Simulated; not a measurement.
**NbAs$_{2}$ (C2/m)**

Level of theory: DFT PBE, scalar-relativistic, plane waves, PAW.

Plane waves to 420 eV, a k mesh through Γ of 12×12×6 on the computed 6-atom cell and Gaussian smearing (0.10 eV); no spin polarisation.

The structure is relaxed at this level of theory with its symmetry kept.

```
Nb As
1.0
     4.71742   -1.70525   -0.00148
     4.71742    1.70525   -0.00148
    -3.86042    0.00000    6.85559
Nb As
2 4
Direct
  0.15684 0.15684 0.19583
  0.84316 0.84316 0.80417
  0.40519 0.40519 0.10682
  0.59481 0.59481 0.89318
  0.85857 0.85857 0.47149
  0.14143 0.14143 0.52851
```

**Question.** Formation energy from the elements' standard states (uncorrected)?

**Answer.** -0.538 eV/atom.

**Question.** Density of states at the Fermi level?

**Answer.** 0.37 states/eV per cell.

**Question.** Löwdin character within 0.5 eV of the Fermi level?

**Answer.** Nb 4d 62 %, As 4p 32 %.

**Question.** Bader charges (e)?

**Answer.** Nb (2 in the cell) 1.16, As (2 in the cell) -0.73, As (2 in the cell) -0.43.

Cost: 3 timed runs behind this took 4.8 s to 4.9 min of wall time each, on one thread of Arm Neoverse V2 (where recorded). Among them: PBE single point, 4.9 min. Some hosts were shared with other jobs. The program was a development build.
